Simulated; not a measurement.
## CuCl2: the effect of functional

Crystal: CuCl2.

```
Cu Cl
1.0
     4.60931    0.00000    0.00000
     0.00000    4.60931    0.00000
     0.00000    0.00000    4.40239
Cu Cl
1 2
Direct
  0.00000 0.00000 0.00000
  0.00000 0.50000 0.00000
  0.50000 0.00000 0.00000
```

Measurements of this composition are mostly on another form, of space group No. 12.

The cell isn't the ideal one: volume scaled by 1.06.

Alike in all runs:

- Program: an electronic-structure code
- Task: single point
- Potentials or basis: built-in PAW
- k mesh: 6 × 6 × 6
- Occupations: fermi-dirac, width 0.05 eV
- Spin: no spin polarisation

```tsv
functional	cutoff	pressure (GPa)
LDA	420 eV (not typed: the program's choice for these potentials)	-4.7
PBEsol	420 eV (not typed: the program's choice for these potentials)	-3.2
r2SCAN	500 eV (not typed: the program's choice for these potentials)	?
```

Task: What does the run with functional r2SCAN give?

Result: Pressure -2.5 GPa.

Caveats: an odd number of electrons without spin polarisation forces a metal; a magnetic or distorted state may lie lower; the run has no spin polarisation; the PAW data sets come from PBE, with cores solved anew for the run's functional, which leaves a small shift of forces and pressure; this functional lacks dispersion, which binds the layers, so the pressure and a relaxed spacing across them are unreliable (some runs).

Runs at the PBE level aren't shown here.

Wall time of the runs with 3 atoms in the input: LDA single point, 3.7 s; PBEsol single point, 4.3 s; r2SCAN single point, 14 s. They ran on one thread of Intel Xeon at 2.3 GHz. Launch command: `dft run input.yaml --threads 1 --pin off --max-ram 3584MiB --backend cpu --events-out ev --progress --plain --runs-dir out`. The times give a sense of scale, and aren't a controlled comparison. The hosts were shared, so the times are rough. The program was a development build.
